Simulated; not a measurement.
# MgO2 (R-3m): further runs

Runs on MgO2. Level: PBEsol. Tasks: dielectric tensor, phonons, elastic constants, band structure.

Everything below comes from runs of the program. Logs are shortened: lines on timing, memory, paths and dates and some standing lists are left out, and cuts for length are marked.

### Step 1. The structure

The structure is trigonal, space group R-3m (No. 166). The conventional cell has a = 3.210 Å, b = 3.210 Å, c = 10.482 Å, α = 90.00°, β = 90.00°, γ = 120.00°. Mg (site symmetry -3m) has 6 O at 2.11 Å as nearest neighbours. O (site symmetry 3m) has 1 O at 1.49 Å as nearest neighbours.

The cell comes from a database or a generator and needn't be the stable form of this composition.

### Step 2. Dielectric tensor, PBEsol

Contents of input.yaml:

```yaml
crystal:
  lattice:
    - [1.604761016, 0.9265092046, 3.4939788749]
    - [-1.604761016, 0.9265092046, 3.4939788749]
    - [0.0, -1.8530184092, 3.4939788749]
  atoms:
    - { symbol: Mg, position: [0.0, 0.0, 0.0] }
    - { symbol: O, position: [0.571214, 0.571214, 0.571214] }
    - { symbol: O, position: [0.428786, 0.428786, 0.428786] }
kpoints:
  mp_grid: { grid: [10, 10, 10] }
scf:
  occupations: { method: fixed }
hamiltonian:
  xc: pbesol
  pseudopotentials: { kind: all_electron, datasets: crystal }
output: {}
dielectric: {}
```

Potentials or basis: all-electron PAW datasets made for the crystal.

Command:

```bash
dft run input.yaml --threads 2 --pin off --max-ram 8192MiB --backend cpu --events-out ev --progress --plain --runs-dir out
```

Standard output:

```text
Warning: RAYON_NUM_THREADS=2 ignored (pool sized by the plan → 2); use --threads N
hamiltonian.pseudopotentials.datasets: crystal makes datasets for this crystal and solves the spheres of its atoms anew in each pass: cutoff 720.0 eV, the density's 2880.0 eV; for an error of 0.50 meV an atom under PBE, 1.5 meV for the cell; an energy difference from a run of another recipe may be off by several times the error for the cell, under r2SCAN by more, where some 0.1 meV an atom stays at smaller errors; in a run that uses the all-electron wave functions in the spheres, carries its plane waves along with the cell (elastic.basis: deformed) or is on a recipe of such a run or, without exact exchange, of a hybrid, they include no finite-basis correction of the energy (for plane waves above the cutoff): energies differ from those of runs with it by up to 1.1 meV an atom at a dataset_error of 0.2 meV (4 under r2SCAN), and by more at a larger error or with an open f shell (one dataset_recipe, of a run without it, keeps both alike, but for a hybrid, which always has it); O in spheres of 0.746 Å, 6 of its electrons in bands; Mg in spheres of 1.048 Å, 2 of its electrons in bands, 8 on its site; only band paths and densities of states list, in semicore columns, the levels of the semicore shells that are solved separately: 2s of Mg, 2p of Mg
Engine: dft, aarch64-unknown-linux-gnu
Pseudopotentials: kind: all_electron
Pseudopotential: Mg, paw, valence charge 10, recommended cutoff 720 eV (normal), crystal/all_electron/pbesol/scalar/gaussian/Mg, Koelling and Harmon's equation, gaussian nucleus
Pseudopotential: O, paw, valence charge 6, recommended cutoff 720 eV (normal), crystal/all_electron/pbesol/scalar/gaussian/O, Koelling and Harmon's equation, gaussian nucleus
Functional definition: PBEsol
  exchange = pbesol_x
  correlation = pbesol_c
davidson cushion auto → on  (no smearing: the cushion is to keep the highest requested band from converging to the state above it; pin scf.eigensolver.cushion to override)
Crystal: 3 atoms, lattice volume = 31.170 Å³
Basis set: ecut = 720 eV, 1353 PW (Γ), exchange–correlation on 72×72×72 points (8 copies of the dense FFT grid, shifted against one another)
Bands: 11, of which v1, the nominal top of the filled ones, is band 7 counted from 1 (6 counted from 0)
Symmetry: 12 space group operations
k-points: 282 of 1000 (irreducible under 2 space group operations, time reversal used)
Non-local potential: Mg, projectors of the file, l = 0: 1, l = 1: 1
Non-local potential: O, projectors of the file, l = 0: 1, l = 1: 1
PAW form: soft (Blöchl's): semilocal exchange-correlation on the pseudo side does not see the compensation charge
PAW one-centre angular grid: Mg, 110 points (default); XC on its mesh's 1925 points in the sphere
PAW one-centre angular grid: O, 110 points (default); XC on its mesh's 1847 points in the sphere
Initial density: superposition of atomic densities (neutral atoms: chi_scale 0, normalization atom)
Initial wavefunctions: pseudopotential atomic-orbital guess
Functional: x = pbesol(κ = 0.804, μ = 0.12345679012345678), c = pbesol(β = 0.046)
iter 1 solved again at ethr=2.72e-2 eV; its pass at ethr=1.00e-1 eV (dr2=3.81e0 eV) is discarded
SCF iter   1: F=—  HF=-9524.347459 eV  |F-HF|=—  |Δ(HF+E_count)|=         —  Δρ=1.51e-1  dr2=3.78e0  ethr=2.72e-2  ⟨swp⟩=2.0  Hψ=19641  notcnv=0
preconditioner: auto → none  [insulator: Δε(μ)=3.196 eV  Ē_g=16.991 eV  n_scr=8 (ndim 8)  ℏωp=24.9 eV  f_vac=0.000  ε∞_Penn≈3.1]
iter 2 solved again at ethr=2.66e-3 eV; its pass at ethr=2.70e-2 eV (dr2=3.72e-1 eV) is discarded
SCF iter   2: F=—  HF=-9523.231727 eV  |F-HF|=—  |Δ(HF+E_count)|=    1.12e0  Δρ=5.82e-2  dr2=3.78e-1  ethr=2.66e-3  ⟨swp⟩=2.1  Hψ=15094  notcnv=0  defer=3
SCF iter   3: F=—  HF=-9523.148919 eV  |F-HF|=—  |Δ(HF+E_count)|=   8.28e-2  Δρ=2.24e-2  dr2=6.53e-2  ethr=2.66e-3  ⟨swp⟩=2.9  Hψ=7592  notcnv=0  defer=1
SCF iter   4: F=—  HF=-9523.140731 eV  |F-HF|=—  |Δ(HF+E_count)|=   8.19e-3  Δρ=2.46e-3  dr2=8.15e-4  ethr=4.67e-4  ⟨swp⟩=2.1  Hψ=8757  notcnv=0  defer=2
SCF iter   5: F=—  HF=-9523.141064 eV  |F-HF|=—  |Δ(HF+E_count)|=   3.33e-4  Δρ=5.95e-4  dr2=4.18e-5  ethr=5.82e-6  ⟨swp⟩=3.1  Hψ=9294  notcnv=0  defer=5
SCF iter   6: F=—  HF=-9523.141104 eV  |F-HF|=—  |Δ(HF+E_count)|=   4.00e-5  Δρ=8.38e-5  dr2=8.03e-7  ethr=2.98e-7  ⟨swp⟩=3.1  Hψ=10491  notcnv=0  defer=5
SCF iter   7: F=—  HF=-9523.141104 eV  |F-HF|=—  |Δ(HF+E_count)|=   5.77e-7  Δρ=1.41e-5  dr2=2.08e-8  ethr=5.74e-9  ⟨swp⟩=3.3  Hψ=9907  notcnv=0  defer=12
SCF iter   8: F=—  HF=-9523.141104 eV  |F-HF|=—  |Δ(HF+E_count)|=   3.10e-8  Δρ=1.79e-6  dr2=5.64e-10  ethr=1.48e-10  ⟨swp⟩=3.8  Hψ=10714  notcnv=0  defer=21
SCF iter   9: F=—  HF=-9523.141104 eV  |F-HF|=—  |Δ(HF+E_count)|=   3.92e-9  Δρ=3.40e-7  dr2=1.81e-11  ethr=4.03e-12  ⟨swp⟩=4.0  Hψ=8555  notcnv=0  defer=56
SCF iter  10: F=—  HF=-9523.141104 eV  |F-HF|=—  |Δ(HF+E_count)|=   1.09e-9  Δρ=1.81e-7  dr2=8.13e-12  ethr=1.00e-12  ⟨swp⟩=4.0  Hψ=8365  notcnv=0
SCF iter  11: F=—  HF=-9523.141104 eV  |F-HF|=—  |Δ(HF+E_count)|=  2.71e-10  Δρ=1.10e-8  dr2=4.42e-14  ethr=1.00e-12  ⟨swp⟩=3.5  Hψ=7900  notcnv=0
SCF iter  12: F=—  HF=-9523.141104 eV  |F-HF|=—  |Δ(HF+E_count)|=  7.28e-11  Δρ=3.85e-8  dr2=3.71e-13  ethr=1.00e-12  ⟨swp⟩=3.1  Hψ=7681  notcnv=0  recentre
SCF iter  13: F=-9523.141104 eV  HF=-9523.141104 eV  |F-HF|=1.82e-12  |Δ(HF+E_count)|=  1.64e-11  Δρ=3.47e-9  dr2=2.15e-15  ethr=1.00e-12  ⟨swp⟩=2.7  Hψ=7543  notcnv=0
SCF 1 converged in 13 iterations: F = -9523.141104 eV  dr2 = 2.15e-15
the response reads at least the filled bands of the reference SCF and the lowest empty band at each k-point, and that SCF's band table does not vouch for those bands. The notice of the band table in this run's record says why
NSCF: frozen V_eff on 5 k-points
DFPT response loops at Γ: preconditioner auto → none (the input reference at scf.mixing.eps_inf says where Resta's filter doesn't serve); β = 0.50; Broyden in place of MSR1
WARN: field response: ε∞, Z* and everything formed from them stand on the 10×10×10 k-mesh, whose period is 24.65 times the interband length at k = (-0.5000, -0.5000, -0.5000), direct gap 2.237 eV, 14 or more, which is no proof that they serve; points inside a basis were not begun: none includes the bands' part inside the spheres of datasets made for the crystal
SCF converged after 13 iterations
Free energy (F): -9523.141104 eV
Harris-Foulkes:  -9523.141104 eV  (|F-HF|=1.82e-12)
Internal energy: -9523.141104 eV  (E = F + TS)
E sigma→0 (E₀):  -9523.141104 eV
Past the cutoff: waves up to 1.5 times it would add -0.000086 eV an atom, which no energy here includes
By the cutoff:   a pressure is off by up to 0.012 GPa (6 times that energy over an atom's volume, and 0.004 GPa: a bound that held against runs at twice the plane waves)
Past the cutoffs: a stress includes 0.0028 GPa for waves and charges beyond them
In the spheres:  the bands' charges fall short by 9.2e-7 e at most (sound up to 1e-3), those of shells solved beside the bands by 8.8e-8 e (sound up to 5e-4)
Fermi energy:    6.161757 eV
--- Per-component energies (eV) ---
  E_band       = -20.615158
  E_kinetic    = 398.177901
  E_local      = -1444.332809  (includes V_loc(G=0)·N_el)
  E_nonlocal   = -16.774505
  E_hartree    = 666.682192
  E_xc         = -188.688841
  E_vxc        = -226.583242  (∫ρ·V_xc dr)
  E_paw        = -10093.539605  (= ΣΔE_a)
  E_vpaw       = -2715.143166  (= ΣTr[D̂ρ^β])
  E_ewald      = -1495.341718
  E_smearing   = -0.000000  (= −TS)
  E_closure    = 2650.676281  (closes the sum)
  Σ components = -9523.141104   (vs F -9523.141104, Δ=0.00e0)
  The terms above E_closure are by the made datasets' own strengths, without shells solved beside the bands.
--- Band table (eV; the first three rows and the last of 282) ---
  k-point 0: bands = ["-15.0744", "-8.3136", "-1.5426", "2.8377", "2.8377", "5.3494", "5.3494", "10.6367", "10.9621", "18.1471", "19.9619"]
  k-point 1: bands = ["-15.0277", "-8.3434", "-1.4690", "2.5528", "2.8036", "5.2794", "5.3044", "10.7753", "11.2023", "18.1852", "19.8654"]
  k-point 2: bands = ["-14.9027", "-8.4213", "-1.2721", "1.8706", "2.7165", "5.1375", "5.1883", "10.7597", "12.1143", "18.2311", "18.5102"]
  k-point 281: bands = ["-14.5656", "-9.9578", "1.2064", "2.3155", "2.3155", "6.1618", "6.1618", "8.3986", "11.0367", "15.4516", "20.2206"]
--- Dielectric response (ions clamped): 2 representative field directions + reference, on 282 of 1000 k-points (Σ response iterations 17) ---
  k mesh reduced under 2 symmetry operations, with k and −k counted as one. Each operation leaves every solved perturbation unchanged. A smaller set is not considered because the run solves the response to a homogeneous field
  ε∞ (high-frequency dielectric tensor):
        2.874614     0.000000     0.000000
       -0.000000     2.874614     0.000000
       -0.000000     0.000000     4.163529
  Born effective charges Z* (e; rows j = field, columns β = displacement):
    site 0:
         2.04415    0.00000   -0.00000
         0.00000    2.04415    0.00000
         0.00000    0.00000    2.08400
    site 1:
        -1.02208    0.00000    0.00000
         0.00000   -1.02208   -0.00000
         0.00000   -0.00000   -1.04200
    site 2:
        -1.02208    0.00000    0.00000
         0.00000   -1.02208   -0.00000
         0.00000   -0.00000   -1.04200
  Z* charge neutrality: 5.100e-5 e pre-enforcement
  k-mesh period / interband length: 32.1 Å / 1.30 Å = 24.65 at k = (-0.5000, -0.5000, -0.5000), direct gap 2.237 eV — 14 or more, which is no proof of convergence
```

Wall time 3.3 min (2 threads of Arm Neoverse V2, shared host); peak memory 3.4 GiB.

Results:

```yaml
Free_energy: -9523.1411 eV
Band_gap_on_the_k_mesh: 2.24 eV, direct
Electronic_dielectric_tensor_diagonal: 2.87, 2.87, 4.16
Born_charges_mean_of_the_diagonal: Mg +2.06; O -1.03 e
```

Levels at points of the mesh, in eV from the valence-band top:
```csv
k point,band 3,band 4,band 5,band 6,band 7,band 8,band 9,band 10,band 11
"(0.00, 0.00, 0.00)",-7.70,-3.32,-3.32,-0.81,-0.81,4.47,4.80,11.99,13.80
"(0.00, 0.00, -0.50)",-6.68,-6.06,-3.66,-1.27,-1.13,4.13,8.50,10.12,12.43
"(0.00, -0.50, 0.00)",-6.68,-6.06,-3.66,-1.27,-1.13,4.13,8.50,10.12,12.43
"(0.00, -0.50, -0.50)",-6.05,-5.38,-4.34,-2.17,-0.13,3.48,7.70,10.90,12.24
"(-0.50, -0.50, 0.00)",-6.05,-5.38,-4.34,-2.17,-0.13,3.48,7.70,10.90,12.24
"(-0.50, -0.50, -0.50)",-4.96,-3.85,-3.85,0.00,0.00,2.24,4.87,9.29,14.06
```

Electronic dielectric tensor:
```
2.87 0.00 0.00
0.00 2.87 0.00
0.00 0.00 4.16
```

Born effective charge tensors (e):
atom 1, Mg
```
2.04 0.00 0.00
0.00 2.04 0.00
0.00 0.00 2.08
```
atom 2, O
```
-1.02  0.00  0.00
 0.00 -1.02  0.00
 0.00  0.00 -1.04
```
atom 3, O
```
-1.02  0.00  0.00
 0.00 -1.02  0.00
 0.00  0.00 -1.04
```

[end of part 1 of 2]
